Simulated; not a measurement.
## Several inputs for InBiO3

Cell: a COD entry, its atoms then relaxed with PBE in this cell.

Space group Pna2_1 (No. 33); a = 5.9546, b = 5.6018, c = 8.3863 Å.

```csv
site,Wyckoff,site symmetry,x,y,z
In,4a,1,0.9978,0.4997,0.0167
Bi,4a,1,0.0575,0.9987,0.7893
O9,4a,1,0.2088,0.1953,0.4358
O13,4a,1,0.3407,0.6563,0.5296
O17,4a,1,0.9514,0.3850,0.7582
```

One atom of each set is listed.

Reference run. The numbers come from a DFT calculation (PBE, plane waves and PAW, scalar-relativistic, 420 eV cutoff, Γ-centred 4×4×3 k-points, Fermi–Dirac smearing 0.02 eV).

It gives V_zz (10²¹ V/m²) Bi 16.05 (η 0.69), O13 -5.67 (η 0.30), In 2.98 (η 0.07), among others. Each of these runs changes the input as listed (caps on SCF iterations aside):

A. kpoints.mp_grid.grid: [4, 4, 3] → [5, 5, 4]; basis.ecutwfc: not typed → 29.4 Ry; scf.occupations.method: fermi_dirac → gaussian; scf.occupations.width: 0.02 → 0.025
B. accuracy: not typed → high

**Question.** Which of these changes matter for the gradients?

**Answer.** 

```
run   Bi V_zz (η)  O13 V_zz (η)  In V_zz (η)  largest change of a gradient tensor, all atoms                                         note
  A  16.07 (0.69)  -5.66 (0.30)  2.98 (0.08)                                            0.02  converged; cutoff below the recommended one
  B  16.05 (0.69)  -5.67 (0.30)  2.98 (0.07)                                            0.00                                    converged
```

None of them moves a gradient tensor by more than 0.02.

On the reference run: At this cell the principal stresses reach 6 GPa in size with PBE, which can matter for small gradients. Spin–orbit coupling is left out, which by the program's warning shifts gradients at and beside heavy atoms such as Bi by some per cent, and by up to a factor of two. The database positions were far from equilibrium, so the relaxed structure may not be the compound's real one.

Run times: 3 timed runs behind this (inputs of 20 atoms) needed 81 s to 4.2 min of wall time each, on one thread of Arm Neoverse V2. Launch command: `dft run input.yaml --threads 1 --pin off --max-ram 3072MiB --backend cpu --events-out ev --progress --plain --runs-dir out`. The hosts were shared, so the times are rough. The program was a development build.
